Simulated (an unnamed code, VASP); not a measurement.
## TiS: VASP beside the unnamed code

```
CELL_PARAMETERS angstrom
3.10662 0.00000 0.00000
-1.55331 2.69041 0.00000
0.00000 0.00000 3.13468
ATOMIC_POSITIONS crystal
Ti 0.66667 0.33333 0.00000
S 0.00000 0.00000 0.50000
```

Alike in both runs: functional PBE; k mesh 15 × 15 × 14; occupations gaussian, width 0.1 eV; no spin polarisation.

The unnamed code relaxed the structure, and its values are those at the end. VASP's run is a single point on that final structure, the one shown.

|  | VASP | unnamed code |
| --- | --- | --- |
| version | VASP 6.6.1 | unnamed code |
| potentials or method | VASP PAW PBE potentials, release 64 (Ti_sv, S) | scalar-relativistic, plane waves, PAW |
| plane-wave cutoff (eV) | 520 | 420 |
| valence electrons in the cell | 18 | 18 |

```csv
,VASP,unnamed code,unnamed code less VASP
gap on the k mesh at the Fermi level (eV),none,none,-
pressure (GPa),23.3,23.3,-0.02
```

A gap of «none» marks a metal or a gap that the smearing closes. With one functional, cell and mesh, what is left measures potentials, basis and numerics.

Caveats: so large a pressure means that the cell lies far from this level's equilibrium, or that cutoff or potentials fall short (VASP).

Time and hardware:

|  | VASP | unnamed code |
| --- | --- | --- |
| wall time | not given | 40 s |
| run on | 1 core | 1 thread |
| processor | Intel Xeon 6975P-C (Granite Rapids) | not recorded |
| launch command | `mpirun -np 1 vasp_std > vasp.out` | `dft run input.yaml --threads 1 --pin off --max-ram 2560MiB --backend cpu --events-out ev --progress --plain --runs-dir out` |

Each run was timed once on a shared host, so it is rough. The unnamed code's time covers its whole relaxation, of 4 steps. The unnamed code was a development build. These times show the scale of the cost.
